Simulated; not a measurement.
Runs of the program on Ga. It takes space group Cmce (No. 64, orthorhombic). The conventional cell has a = 4.523 Å, b = 7.661 Å, c = 4.524 Å, α = 90.00°, β = 90.00°, γ = 90.00°. Ga (site symmetry m) has 7 Ga at 2.48 to 2.79 Å as nearest neighbours.

```csv
task,level,potentials or basis,cutoff (eV),basis error allowed,pressure (GPa),V0 of scaled cells (Å³/atom),B0 (GPa),largest force (eV/Å)
equation of state,r2SCAN,"all-electron LAPW, scalar-relativistic",-,0.002 eV/atom,-,(a),63,-
equation of state,PBEsol,"all-electron LAPW, scalar-relativistic",-,0.001 eV/atom,-,(c),61,-
band structure,PBEsol,"all-electron LAPW, inner shells corrected to Dirac's equation",287,0.002 eV/atom,-1.5,-,-,0.12
band structure,PBEsol,all-electron PAW datasets made for the crystal,300,-,-1.6,-,-,0.12
band structure,PBEsol,"all-electron LAPW, non-relativistic",287,0.002 eV/atom,(b),-,-,0.15
```

Alike in all rows: no spin polarisation; cell as given; k mesh 7 × 7 × 6; smearing fermi-dirac 0.05 eV.

Q: Fill in the values left out.

A: (a) 19.18; (b) -1.1; (c) 19.06.

Caveats: the cell was scaled at fixed shape and fractional positions, which overstates the stiffness of a crystal with free parameters, most of all of layers and chains (some runs); relativity is left out, which matters for the heavier elements (some runs).

Not every run made on this cell is shown here.

Wall times with 4 atoms in the input: PBEsol band structure (3 runs), 20 to 37 s each on 2 threads of Arm Neoverse V2; PBEsol equation of state, 1.8 min on 2 threads of Intel Xeon 6975P-C (Granite Rapids); r2SCAN equation of state, 4.3 min on 2 threads of Arm Neoverse V1. The times give a sense of scale, and aren't a controlled comparison. The hosts were shared with other jobs. The program was a development build.
